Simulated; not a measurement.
Take a crystal in which Nb has been replaced by Ag on all its sites, with the cell rescaled by a rough guess (in some cases also distorted within its space group) and nothing relaxed:

```xyz
3
Lattice="2.9546 0.0000 0.0000 -1.4773 2.5588 0.0000 0.0000 0.0000 3.1067" Properties=species:S:1:pos:R:3 pbc="T T T"
Ag    0.0000    0.0000    0.0000
B     0.0000    1.7059    1.5533
B     1.4773    0.8529    1.5533
```

The calculation used an electronic-structure code, DFT PBE, scalar-relativistic, plane waves, PAW.

Settings: cutoff 420 eV, Γ-centred mesh 18×18×14 on the computed 3-atom cell, Gaussian smearing of 0.10 eV; no spin polarisation.

Problem. Will this cell want to expand or contract, and how hard?

Solution. The pressure is 84.8 GPa (positive in compression), so the cell would expand.

Problem. Is it a metal on this mesh?

Solution. Yes, a band crosses the Fermi level.

Problem. What is its energy against the elements in their standard states?

Solution. +1.243 eV/atom at this unrelaxed geometry, with the elements in the same functional.

Cost: 3 timed runs behind this needed 0.82 to 4.6 s of wall time each, on 1 to 8 threads (processor not recorded). Of these: PBE single point, 4.4 s on one thread. The program was a development build.
